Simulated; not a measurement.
**Gd on an In site in In2O3, calculated**

All numbers are calculated (PBEsol, collinear spin, no spin-orbit coupling; PAW set soft_2, 420 eV, k-mesh 2×2×2 shifted by half a step), not measured.

The relaxed host crystal (Kohn–Sham gap 1.11 eV):

```yaml
crystal:
  lattice:
    - [2.75622, 1.59130, 4.84570]
    - [-2.75622, 1.59130, 4.84570]
    - [0.00000, -3.18261, 4.84570]
  atoms:
    - { symbol: In, position: [0.64255, 0.64255, 0.64255] }
    - { symbol: In, position: [0.85745, 0.85745, 0.85745] }
    - { symbol: In, position: [0.35745, 0.35745, 0.35745] }
    - { symbol: In, position: [0.14255, 0.14255, 0.14255] }
    - { symbol: O, position: [0.04586, 0.75000, 0.45414] }
    - { symbol: O, position: [0.75000, 0.45414, 0.04586] }
    - { symbol: O, position: [0.45414, 0.04586, 0.75000] }
    - { symbol: O, position: [0.95414, 0.25000, 0.54586] }
    - { symbol: O, position: [0.54586, 0.95414, 0.25000] }
    - { symbol: O, position: [0.25000, 0.54586, 0.95414] }
```

Supercell of 40 atoms, rows of the matrix [[-1,1,1],[1,-1,1],[1,1,-1]] times the cell vectors; Gd on an In site at (0.643, 0.643, 0.643) in fractions of the cell above. Atoms are relaxed at the host's cell.

Q: How does the lattice relax around the defect, and where do the electrons go?

A: Distances from the Gd atom (Å), by shell of the perfect crystal:

```csv
shell,perfect crystal,"relaxed, charge 0"
3 O,2.13,2.20
3 O,2.26,2.36
1 In,3.12,3.22
3 In,3.26,3.31
```

| charge | moment of the cell (μB) | moment on Gd (μB) | 4f electrons on Gd | gap of the cell on the mesh (eV) | carriers |
| --- | --- | --- | --- | --- | --- |
| 0 | 7.00 | 6.74 | 7.1 | 2.59 | none in the bands |

On this mesh the host's own supercell has a gap of 2.53 eV.

The moment on Gd matches Gd3+ (4f7) at charge 0.

Formation energy of the neutral defect: -4.34 eV, taking atoms from and to the elements' standard states (no corrections for gases), so it belongs to those chemical potentials alone.

A negative value doesn't mean that the atoms enter by themselves: with the elements as reservoirs, compounds of them would form first.

Caveats: Gd without a U keeps its half-filled shell, but its 4f levels lie too near the Fermi level; open f or d shells may hold a state above the lowest; semilocal functionals make gaps too small, which shifts levels too; small supercell, so energies and levels can be off by tenths of an eV; the atoms kept the symmetry of the start, so a distorted state could lie lower.

Cost: 4 of the runs behind this (inputs of 10 to 40 atoms) took 3.4 to 73 s of wall time each, on 8 threads of Arm Neoverse V2. Of these: PBEsol single point (40 atoms), 3.4 s; PBEsol cell relaxation (10 atoms), 11 s; PBEsol relaxation (40 atoms), 73 s. Launch command: `dft run input.yaml --threads 8 --pin off --max-ram 16384MiB --backend cpu --events-out ev --progress --plain --runs-dir out`. The times give a sense of scale, and aren't a controlled comparison. The machines were shared, so the times are rough. The program was a development build.
